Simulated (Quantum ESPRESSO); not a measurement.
**SrC2 under changes of volume**

One of the cells (19.089 Å³/atom); the others are scaled copies at fixed shape and fractional positions:

```
Sr C
1.0
    -2.05715    2.05715    3.38300
     2.05715   -2.05715    3.38300
     2.05715    2.05715   -3.38300
Sr C
1 2
Cartesian
  0.0000 0.0000 0.0000
  0.0000 0.0000 3.9784
  0.0000 0.0000 2.7876
```

- Program: Quantum ESPRESSO 7.5
- Functional: PBE
- Potentials or basis: SSSP 1.3 efficiency PBE
- Cutoff: 748 eV
- Density cutoff: 5987 eV
- k mesh: 9 × 9 × 9
- Occupations: fermi-dirac, width 0.05 eV
- Spin: no spin polarisation

```tsv
volume (Å³/atom)	energy over the lowest point (meV/atom)	pressure (GPa)	gap on the mesh (eV)	largest force (eV/Å)
17.943	?	?	?	?
18.325	76.55	11.4	1.91	8.436
18.707	51.90	9.2	1.95	7.526
19.089	32.35	7.2	1.97	6.667
19.470	17.44	5.3	2.00	5.856
19.852	6.78	3.6	2.03	5.091
20.234	0.00	2.0	2.05	4.367
```

Q: What does the run at 17.943 Å³/atom give?

A: Energy over the lowest point 106.80 meV/atom; pressure 13.9 GPa; gap on the mesh 1.88 eV; largest force 9.402 eV/Å.

Worked out: A Birch-Murnaghan fit of order 3 (a polynomial in V^(-2/3)) to the other rows has its minimum at 20.80 Å³/atom, just outside them, with B0 = V·E''(V) = 72 GPa and B' = 3.7 at fixed shape and positions, which overstates the stiffness. It gives 106.74 meV/atom at 17.943 Å³/atom, against the run's 106.80, and -dE/dV = 13.9 GPa, against 13.9. A straight line through the other rows of the gap, of slope 1.4 eV per unit of ln V, extrapolates to 1.89 eV, against the run's 1.88.

Energies are extrapolated to zero smearing.

Caveats: an odd mesh through Γ misses points on the zone boundary, where band edges often lie; forces of over 1 eV/Å show positions far from the minimum, so gaps and moduli don't describe the material at rest. Spin-orbit coupling on Sr is left out.

Run times: 7 timed runs behind this (PBE single point; inputs of 3 atoms) needed 35 to 51 s of wall time each (median 37 s), on 2 MPI ranks of Intel Xeon Platinum 8259CL (Skylake/Cascade Lake). Launch command: `OMP_NUM_THREADS=1 mpirun -n 2 pw.x -nk 2 -in pw.in > pw.out`. The hosts were shared, so the times are rough.
